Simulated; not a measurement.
The system is MnPt.

```
Pt Mn
1.0
     2.83000    0.00000    0.00000
     0.00000    2.83000    0.00000
     0.00000    0.00000    3.66000
Pt Mn
1 1
Cartesian
  1.4150 1.4150 1.8300
  0.0000 0.0000 0.0000
```

| Property | Result |
| --- | --- |
| Program | unnamed code |
| Task | relaxation of cell and atoms |
| Functional | HSE03 |
| Potentials or basis | built-in PAW |
| Cutoff | 420 eV (not typed: the program's choice for these potentials) |
| k mesh | 5 × 5 × 4 |
| Occupations | fermi-dirac, width 0.05 eV |
| Spin | collinear spin, ferromagnetic start |
| Starting moments | [0.0, 4.0] μB |

At the start: volume 14.66 Å³/atom.

Q: How do energy, volume and symmetry change on relaxing?

A: It ends after 6 steps and the volume is 15.40 Å³/atom (+5.1 %); space group P4/mmm (No. 123, to 0.05 Å); moment 4.71 μB per cell.

Step by step:
| step | energy change (eV) | largest force (eV/Å) | volume (Å³) |
| --- | --- | --- | --- |
| 1 | 0.0000 | 0.0000 | 29.31 |
| 2 | -0.1483 | 0.0000 | 31.12 |
| 3 | -0.1629 | 0.0000 | 30.95 |
| 4 | -0.1634 | 0.0000 | 30.81 |
| 5 | -0.1634 | 0.0000 | 30.81 |
| 6 | -0.1646 | 0.0000 | 30.81 |

Final structure:
```xyz
2
Lattice="2.9988 0.0000 0.0000 0.0000 2.9988 0.0000 0.0000 0.0000 3.4258" Properties=species:S:1:pos:R:3 pbc="T T T"
Pt    1.4994    1.4994    1.7129
Mn    0.0000    0.0000    0.0000
```

Caveat: the k mesh is coarse (spacing up to 0.44 Å⁻¹), so the values aren't converged, least of all with exact exchange; the magnetic or orbital state may not be the lowest; the plane-wave basis is chosen anew once the cell has moved, so the energies of steps on either side of that aren't comparable; the PAW data sets come from PBE, with cores solved anew for the run's functional, which leaves a small shift of forces and pressure.

Cost: the HSE03 cell relaxation behind this (2 atoms in its input) took 1.8 min of wall time on one NVIDIA H100 GPU, with 2 threads of AMD EPYC 7R13 (Zen 3). The host was shared with other jobs. The program was a development build.
